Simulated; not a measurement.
# AlAs (P6_3mc): reference runs

Reference runs on AlAs: the cell as given.

Everything below comes from runs of the program. Logs are shortened: lines on timing, memory, paths and dates and some standing lists are left out, and cuts for length are marked.

### Step 1. Starting point

It takes space group P6_3mc (No. 186, hexagonal). The conventional cell has a = 4.002 Å, b = 4.002 Å, c = 6.578 Å, α = 90.00°, β = 90.00°, γ = 120.00°. As (site symmetry 3m) is surrounded by 4 Al at 2.45 to 2.46 Å. Al (site symmetry 3m) is surrounded by 4 As at 2.45 to 2.46 Å.

Measurements of this composition are mostly on another form, of space group No. 216.

### Step 2. Single point, PBE

File input.yaml:

```yaml
crystal:
  lattice:
    - [4.002394052, 0.0, 0.0]
    - [-2.001197026, 3.466174925, 0.0]
    - [0.0, 0.0, 6.577805]
  atoms:
    - { symbol: As, position: [0.6666666667, 0.3333333333, 0.875317] }
    - { symbol: As, position: [0.3333333333, 0.6666666667, 0.375317] }
    - { symbol: Al, position: [0.6666666667, 0.3333333333, 0.500683] }
    - { symbol: Al, position: [0.3333333333, 0.6666666667, 0.000683] }
kpoints:
  mp_grid: { grid: [8, 8, 4] }
scf:
  occupations: { method: fermi_dirac, width: 0.05 }
hamiltonian:
  xc: pbe
  pseudopotentials: { kind: all_electron, lapw: { basis_error: 0.001 } }
output:
  forces: true
  stress: true
  eigenvalues: true
  populations: true
```

Potentials or basis: all-electron LAPW, scalar-relativistic.

Run with:

```console
> dft run input.yaml --threads 2 --pin off --max-ram 6144MiB --backend cpu --events-out ev --progress --plain --runs-dir out
```

Log:

```text
Warning: RAYON_NUM_THREADS=2 ignored (pool sized by the plan → 2); use --threads N
As: projections on atomic orbitals take those of the free atom 1s2 2s2 2p6 3s2 3p6 3d10 4s2 4p3, of charge +0.00 (hamiltonian.pseudopotentials.projection_atoms)
Al: projections on atomic orbitals take those of the free atom 1s2 2s2 2p6 3s2 3p1, of charge +0.00 (hamiltonian.pseudopotentials.projection_atoms)
LAPW: plane waves up to 8.209 Å⁻¹, error target 1.0e-3 eV per atom; small_component_spin mean_spin; Al in spheres of 1.141 Å, 11 of its electrons in bands, Dirac shells []; As in spheres of 1.312 Å, 23 of its electrons in bands, Dirac shells [] (how accurate: hamiltonian.pseudopotentials.lapw.basis_error, Limitations)
Engine: dft, aarch64-unknown-linux-gnu
Pseudopotentials: kind: all_electron
Pseudopotential: As, LAPW, valence charge 23, lapw/all_electron/scalar/gaussian/As, Koelling and Harmon's equation, gaussian nucleus
Pseudopotential: Al, LAPW, valence charge 11, lapw/all_electron/scalar/gaussian/Al, Koelling and Harmon's equation, gaussian nucleus
Functional definition: PBE
  parameter kappa = 0.804
  parameter beta = 0.06672455060314922
  exchange = pbe_x(kappa = kappa, mu = beta*pi^2/3)
  correlation = pbe_c(beta = beta)
Crystal: 4 atoms, lattice volume = 91.254 Å³
Basis set: ecut = 256.75398003541443 eV, 845 PW (Γ), exchange–correlation at level 2
Bands: 41, of which v1, the nominal top of the filled ones, is band 34 counted from 1 (33 counted from 0)
Symmetry: 12 space group operations
Space group: P63mc (ITA 186), of the structure as read, at distance tolerance 4.5e-5 Å
k-points: 30 of 256 (time reversal used)
Non-local potential: As, projectors of the file, none
Non-local potential: Al, projectors of the file, none
Initial density: superposition of atomic densities (chi_scale 0.1, normalization cell, long waves kept (reshape's long-wave potential 0.00 eV rms))
Initial wavefunctions: plane waves of lowest kinetic energy (no species holds an atomic orbital)
Functional: x = pbe(κ = 0.804, μ = 0.2195149727645171), c = pbe(β = 0.06672455060314922)
iter 1 solved again at ethr=2.57e-3 eV; its pass at ethr=1.00e-1 eV (dr2=1.75e0 eV) is discarded
SCF iter   1: F=—  HF=-136265.239523 eV  |F-HF|=—  |Δ(HF+E_count)|=         —  Δρ=3.58e-2  dr2=1.75e0  ethr=2.57e-3  ⟨swp⟩=2.0  Hψ=8015  notcnv=0
preconditioner: auto → Resta (q_TF=auto, 2.598 Å⁻¹)  ε∞=3.5  [insulator: Δε(μ)=2.133 eV  Ē_g=9.767 eV  σ=0.050 eV  W_gap=1.00  n_scr=22 (ndim 8)  ℏωp=15.5 eV  f_vac=0.027  D(μ)=0.00/eV (n_scr^D=0)  ε∞_Penn≈3.5]
SCF iter   2: F=—  HF=-136264.902768 eV  |F-HF|=—  |Δ(HF+E_count)|=   3.37e-1  Δρ=2.05e-2  dr2=5.72e-1  ethr=2.57e-3  ⟨swp⟩=2.0  Hψ=3708  notcnv=0
iter 3 solved again at ethr=6.02e-5 eV; its pass at ethr=8.42e-4 eV (dr2=4.09e-2 eV) is discarded
SCF iter   3: F=—  HF=-136264.810665 eV  |F-HF|=—  |Δ(HF+E_count)|=   9.21e-2  Δρ=4.83e-3  dr2=4.09e-2  ethr=6.02e-5  ⟨swp⟩=2.0  Hψ=6210  notcnv=0
SCF iter   4: F=—  HF=-136264.815496 eV  |F-HF|=—  |Δ(HF+E_count)|=         —  Δρ=1.06e-3  dr2=1.46e-3  ethr=6.02e-5  ⟨swp⟩=2.2  Hψ=3629  notcnv=0
the basis was enlarged: its passes take 542.4 KiB over the memory plan, 2 of 2 planned eigensolver slots
SCF iter   5: F=—  HF=-136264.814664 eV  |F-HF|=—  |Δ(HF+E_count)|=   8.32e-4  Δρ=5.63e-4  dr2=4.13e-4  ethr=2.15e-6  ⟨swp⟩=3.0  Hψ=3624  notcnv=0
SCF iter   6: F=—  HF=-136264.814856 eV  |F-HF|=—  |Δ(HF+E_count)|=   1.92e-4  Δρ=2.68e-4  dr2=8.91e-5  ethr=6.07e-7  ⟨swp⟩=3.0  Hψ=3655  notcnv=0
SCF iter   7: F=—  HF=-136264.815044 eV  |F-HF|=—  |Δ(HF+E_count)|=   1.88e-4  Δρ=5.94e-5  dr2=4.90e-6  ethr=1.31e-7  ⟨swp⟩=3.0  Hψ=3725  notcnv=0
SCF iter   8: F=—  HF=-136264.815059 eV  |F-HF|=—  |Δ(HF+E_count)|=   1.44e-5  Δρ=1.54e-5  dr2=3.20e-7  ethr=7.20e-9  ⟨swp⟩=3.0  Hψ=3720  notcnv=0
SCF iter   9: F=-136264.815059 eV  HF=-136264.815059 eV  |F-HF|=3.19e-8  |Δ(HF+E_count)|=   7.09e-7  Δρ=3.89e-6  dr2=1.68e-8  ethr=4.70e-10  ⟨swp⟩=3.0  Hψ=3719  notcnv=0
SCF 1 converged in 9 iterations: F = -136264.815059 eV  dr2 = 1.68e-8
SCF converged after 9 iterations
Free energy (F): -136264.815059 eV
Harris-Foulkes:  -136264.815059 eV  (|F-HF|=3.19e-8)
Internal energy: -136264.815059 eV  (E = F + TS)
E sigma→0 (E₀):  -136264.815059 eV
Fermi energy:    8.244996 eV
--- Per-component energies (eV) ---
  E_band       = -3713.903083
  E_kinetic    = 139040.502399
  E_xc         = -5579.288197
  E_electrostatic = -269726.029262  (all electrons and nuclei)
  E_smearing   = -0.000000  (= −TS)
  E_closure    = 0.000000  (closes the sum)
  E_atoms      = -136246.083673  (free atoms, spherical and without spin; not in F)
  Σ components = -136264.815059   (vs F -136264.815059, Δ=0.00e0)
  Basis errors (estimates in eV, not in F): energy 4.5e-4 per atom: plane waves 4.0e-4 (2.4e-4 summed), levels above the bands 1.6e-47, relativity 2.0e-8, radial functions 4.3e-5, core shells 4.8e-11; eigenvalues (radial functions only) 1.2e-6; not estimated: angular momenta, meshes, grids; target (lapw.basis_error) 1.0e-3; muffin-tin radii Al 1.141 Å, As 1.312 Å
--- Forces (eV/Å), atoms counted from 1 ---
  atom   1  As     0.00000000    -0.00000000    -0.01007415
  atom   2  As     0.00000000     0.00000000    -0.01007415
  atom   3  Al     0.00000000     0.00000000     0.01006165
  atom   4  Al    -0.00000000    -0.00000000     0.01006165
  max |Σ_I F_I| component: 2.50e-5 eV/Å
--- Stress (GPa, compression-positive) ---
        2.094446      -0.000000       0.000000
       -0.000000       2.094446       0.000000
        0.000000       0.000000       2.064429
  P = ⅓ Tr σ = 2.0844 GPa (20.844 kbar)
--- Band table (eV; the first three rows and the last of 30) ---
  k-point 0: bands = ["-176.6659", "-176.6659", "-120.0401", "-120.0401", "-120.0366", "-120.0366", "-120.0366", "-120.0366", "-95.6060", "-95.6060", "-57.0707", "-57.0705", "-57.0688", "-57.0688", "-57.0688", "-57.0688", "-27.0930", "-27.0928", "-27.0907", "-27.0907", "-27.0903", "-27.0903", "-27.0812", "-27.0812", "-27.0806", "-27.0806", "-4.5570", "-3.1549", "1.7390", "6.4157", "6.4157", "7.2627", "7.3859", "7.3859", "9.1721", "9.4065", "11.3708", "11.3708", "11.8170", "12.9782", "12.9782"]
  k-point 1: bands = ["-176.6659", "-176.6659", "-120.0401", "-120.0401", "-120.0366", "-120.0366", "-120.0366", "-120.0366", "-95.6060", "-95.6060", "-57.0707", "-57.0706", "-57.0688", "-57.0688", "-57.0688", "-57.0688", "-27.0930", "-27.0928", "-27.0907", "-27.0907", "-27.0903", "-27.0903", "-27.0812", "-27.0812", "-27.0807", "-27.0807", "-4.4054", "-3.4433", "2.3645", "5.8321", "6.5339", "6.5339", "7.2133", "7.2133", "9.3774", "10.3434", "11.5113", "11.5113", "11.8707", "12.5931", "12.5931"]
  k-point 2: bands = ["-176.6659", "-176.6659", "-120.0401", "-120.0401", "-120.0366", "-120.0366", "-120.0366", "-120.0366", "-95.6060", "-95.6060", "-57.0706", "-57.0706", "-57.0688", "-57.0688", "-57.0688", "-57.0688", "-27.0929", "-27.0929", "-27.0905", "-27.0905", "-27.0905", "-27.0905", "-27.0809", "-27.0809", "-27.0809", "-27.0809", "-3.9851", "-3.9851", "3.8917", "3.8917", "6.8473", "6.8473", "6.8473", "6.8473", "9.9404", "9.9404", "11.9510", "11.9510", "11.9510", "11.9510", "13.5984"]
  k-point 29: bands = ["-176.6659", "-176.6659", "-120.0401", "-120.0401", "-120.0366", "-120.0366", "-120.0366", "-120.0366", "-95.6060", "-95.6060", "-57.0706", "-57.0706", "-57.0689", "-57.0689", "-57.0689", "-57.0689", "-27.0923", "-27.0923", "-27.0903", "-27.0903", "-27.0900", "-27.0900", "-27.0808", "-27.0808", "-27.0805", "-27.0805", "-2.7507", "-2.7507", "2.0035", "2.0035", "4.1387", "4.1387", "6.0367", "6.0367", "10.0625", "10.0625", "12.0856", "12.0856", "13.1937", "13.1937", "15.3852"]
--- Löwdin populations: 4 sites ---
  site symbol       q [e]
     0     As     33.2714
     1     As     33.2714
     2     Al     12.6739
     3     Al     12.6739
  spilling = 0.001188 (of n_electrons = 92.000000)
```

Run time: 25 s. Hardware: 2 threads of Arm Neoverse V2, shared host; peak memory 0.4 GiB.

Results:

| Item | Value |
| --- | --- |
| Free energy | -136264.8151 eV |
| Pressure | 2.1 GPa |
| Largest force | 0.010 eV/Å |
| Band gap on the k mesh | 1.75 eV, indirect (least direct gap 1.79 eV) |
| Loewdin charges | As -0.27; Al +0.33 e |

Forces in eV/Å, atoms in the order of the input:
```
As   0.000  0.000 -0.010
As   0.000  0.000 -0.010
Al   0.000  0.000  0.010
Al   0.000  0.000  0.010
```
